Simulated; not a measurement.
ZnCdTe2: computed properties

These are results of DFT r2SCAN, scalar-relativistic, plane waves, PAW, not measurements.

Plane waves to 500 eV, a k mesh through Γ of 9×9×9 on the computed 4-atom cell and Gaussian smearing (0.02 eV); no spin polarisation.

The structure is relaxed at this level of theory with its symmetry kept. Whether it is the stable form of this composition wasn't checked.

```
Zn Cd Te
1.0
     2.23504    1.29040    7.35904
    -2.23504    1.29040    7.35904
     0.00000   -2.58080    7.35904
Zn Cd Te
1 1 2
Direct
  0.50047 0.50047 0.50047
  0.99842 0.99842 0.99842
  0.87044 0.87044 0.87044
  0.38067 0.38067 0.38067
```

Task: Formation energy from the elements' standard states (uncorrected)?

Result: -0.547 eV/atom.

Task: Generalised Kohn–Sham band gap?

Result: 1.22 eV, direct at Γ.

Task: Löwdin character of the top 1 eV of the valence band?

Result: Te 5p 91 %, unprojected 4 %.

Task: Löwdin character of the lowest 1 eV of the conduction band?

Result: Zn 4s 41 %, Te 5p 23 %, Te 5s 14 %, Cd 5s 12 %, unprojected 11 %.

Task: Electron masses at the edge by Cartesian direction of the computed cell, whose vectors are (2.235, 1.290, 7.359), (-2.235, 1.290, 7.359), (0.000, -2.581, 7.359) Å (m_e; degenerate bands sorted by energy; no spin-orbit coupling)?

Result: x: 0.098; y: 0.098; z: 0.12.

Task: Hole masses at the edge by Cartesian direction of the computed cell, whose vectors are (2.235, 1.290, 7.359), (-2.235, 1.290, 7.359), (0.000, -2.581, 7.359) Å (m_e; degenerate bands sorted by energy; no spin-orbit coupling)?

Result: x: 0.73, 0.090; y: 0.73, 0.090; z: 1.2, 1.2.

Task: Bader charges (e)?

Result: Zn (1 in the cell) 0.63, Cd (1 in the cell) 0.59, Te (1 in the cell) -0.61, Te (1 in the cell) -0.61.

Spin-orbit coupling is left out, which matters for the bands of heavy elements.

Cost: 3 runs of about 10 core-minutes in all, on Arm Neoverse V1 (shared hosts).